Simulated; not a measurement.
## What a change of settings does to a run on ZnSe

The cell is COD entry 9008857, as deposited and not checked against the literature; nothing was relaxed. The listed cell was then made from it by scaling, straining or moving an atom.

First run: DFT, PBE, all-electron PAW with datasets made for the crystal, scalar-relativistic.

Command: `dft run input.yaml --threads 1 --pin off --max-ram 2048MiB --backend cpu --events-out ev --progress --plain --runs-dir out` The run took 20 s on 1 thread of Intel(R) Xeon(R) Platinum 8259CL CPU @ 2.50GHz (Skylake/Cascade Lake), with other jobs on the host.

```yaml
crystal:
  lattice:
    - [0.056676, 2.862138, 2.862138]
    - [2.862138, 0.056676, 2.862138]
    - [2.862138, 2.862138, 0.056676]
  atoms:
    - { symbol: Zn, position: [0.0, 0.0, 0.0] }
    - { symbol: Se, position: [0.75, 0.75, 0.75] }
kpoints:
  mp_grid: { grid: [8, 8, 8] }
scf:
  occupations: { method: fermi_dirac, width: 0.03 }
hamiltonian:
  xc: pbe
  pseudopotentials: { kind: all_electron, datasets: crystal }
output:
  forces: true
  stress: true
  eigenvalues: true
  efg: { contact_densities: true }
```

Result: converged; pressure 2.23 GPa; largest force 0.174 eV/Å; gap on the k mesh 1.25 eV; 9 SCF iterations.

The input is then changed:

```diff
@@ -5,10 +5,10 @@
     - [2.862138, 2.862138, 0.056676]
   atoms:
-    - { symbol: Zn, position: [0.0, 0.0, 0.0] }
-    - { symbol: Se, position: [0.75, 0.75, 0.75] }
+    - { symbol: Zn, position: [0.0, 0.0, 0.0], spin: 3.0 }
+    - { symbol: Se, position: [0.75, 0.75, 0.75], spin: 1.0 }
 kpoints:
   mp_grid: { grid: [8, 8, 8] }
 scf:
-  occupations: { method: fermi_dirac, width: 0.03 }
+  occupations: { method: cold, width: 0.025 }
 hamiltonian:
   xc: pbe
@@ -19,3 +19,5 @@
   eigenvalues: true
   efg: { contact_densities: true }
+magnetization:
+  spin_polarized: true
```

**Question.** What does the second run give?

**Answer.** It converged; pressure 2.24 GPa; largest force 0.174 eV/Å; moment 0.00 μB; 9 SCF iterations.
